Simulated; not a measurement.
Migration of O in CdS

These are results of DFT PBE, scalar-relativistic, plane waves, PAW, not measurements. Settings: 420 eV cutoff, 2×2×2 k-mesh, Gaussian smearing of 0.02 eV, no spin polarisation.

Host crystal, relaxed:

```
Cd S
1.0
     4.19732    0.00000    0.00000
    -2.09866    3.63498    0.00000
     0.00000    0.00000    6.83073
Cd S
2 2
Cartesian
  2.0987 1.2117 3.4171
  0.0000 2.4233 0.0017
  2.0987 1.2117 5.9888
  0.0000 2.4233 2.5734
```

In a supercell of 12 host sites, interstitial O hops to an equivalent place, moving 3.42 Å between the relaxed ends. Climbing-image nudged elastic band at fixed cell with images 0 (start) to 6 (end), the path measured over all atoms, converged to 0.05 eV/Å; the order of the saddle wasn't checked, and the small cell leaves errors of about a tenth of an eV.

Supercell rows in host cell vectors: 0 0 -1; -1 1 0; 2 1 0. O was set at (0.000, 0.000, 0.179) of the host cell.

At the relaxed start O has 3 Cd at 2.14 Å, 3 S at 2.91 Å.

What barrier does the band give, and what surrounds the atom at the top?

0.97 eV at image 3, where O has 3 Cd at 2.61 Å, 1 S at 2.80 Å, 2 S at 2.81 Å, 3 Cd at 2.88 Å.

Cost: 1 run of about 9.9 core-minutes, on AMD EPYC (Zen 3) (shared hosts).